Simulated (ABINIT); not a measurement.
The system is MgSe.

```xyz
2
Lattice="0.0000 2.7255 2.7255 2.7255 0.0000 2.7255 2.7255 2.7255 0.0000" Properties=species:S:1:pos:R:3 pbc="T T T"
Se    2.7255    2.7255    2.7255
Mg    0.0000    0.0000    0.0000
```

Base run:

- Program: ABINIT 10.8.3 (patched build)
- Functional: PBE0
- Potentials or basis: SG15 NC PBE v1.2
- Cutoff: 871 eV
- k mesh: 6 × 6 × 6
- Occupations: fixed
- Spin: no spin polarisation

Its results: band gap on the k mesh 3.30 eV, indirect (least direct gap 4.19 eV); pressure 0.7 GPa.

Task: The run is repeated on the same cell with these changes: functional from PBE0 to PBE. What comes out?

Result: Band gap on the k mesh 1.79 eV, indirect (least direct gap 2.58 eV); pressure 1.9 GPa.

PBE0 gives the wider gap, since exact exchange removes part of the self-interaction.

Caveats: the potentials were made for another functional, which shifts forces and pressure (some runs).

A k mesh can miss the band edges.

Not every run made on this cell is shown here.

Wall-clock times with 2 atoms in the input: PBE single point, 2.2 s; PBE0 single point, 21 min. They ran on 8 MPI ranks of Arm Neoverse V2. Launch command: `mpirun --bind-to none -np 8 abinit run.abi > log 2>&1`. This isn't a like-for-like benchmark. The hosts were shared with other jobs.
